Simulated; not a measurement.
**Ca₃SbN: do energies and stresses tell the same story?**

Theory: DFT r2SCAN, scalar-relativistic, plane waves, PAW.

Settings: cutoff 500 eV, Γ-centred mesh 6×6×6 on the computed 5-atom cell, Gaussian smearing of 0.10 eV; no spin polarisation.

Relaxed cell: Pm-3m, a = 5.722 Å, b = 5.722 Å, c = 5.722 Å, α = 90.00°, β = 90.00°, γ = 90.00°, 5 atoms in the primitive cell. Whether it is the stable form of this composition wasn't checked.

Energies at zero smearing and pressures from the stress tensor, at volumes with shape and atoms relaxed:
| V (Å³/atom) | E − E(first) (meV/atom) | P (GPa) |
| --- | --- | --- |
| 35.214 | 0.00 | 1.99 |
| 36.338 | -10.11 | 0.93 |
| 37.462 | -13.32 | 0.02 |
| 38.586 | -10.59 | -0.77 |
| 39.710 | -2.73 | -1.44 |

Task: Check P = −dE/dV between neighbouring volumes, and get the bulk modulus from the pressures alone.

Result: With 1 eV/Å³ = 160.2 GPa:
| middle V (Å³/atom) | −ΔE/ΔV (GPa) | mean P (GPa) |
| --- | --- | --- |
| 35.776 | 1.441 | 1.456 |
| 36.900 | 0.458 | 0.471 |
| 38.024 | -0.390 | -0.377 |
| 39.148 | -1.120 | -1.107 |

The two differ by 0.01 GPa at most. The mean of two end pressures misses the average over a step by about ΔV² P″/12, up to 0.01 GPa here; with that taken off 0.00 GPa remains. Around V = 37.462 Å³/atom, the two neighbours give B = −V ΔP/ΔV = 37.462 × 1.70 / 2.248 = 28.3 GPa, against B0 = 28.1 GPa from the Birch–Murnaghan fit of the energies.

Wall-clock times with 5 atoms in the input, where recorded: r2SCAN single point (5 runs), 18 s to 1.9 min each; r2SCAN cell relaxation, 71 s. They ran on one thread (processor not recorded). Launch command: `dft run input.yaml --threads 1 --pin off --max-ram 2560MiB --backend cpu --events-out ev --progress --plain --runs-dir out`. The times give a sense of scale, and aren't a controlled comparison. The program was a development build.
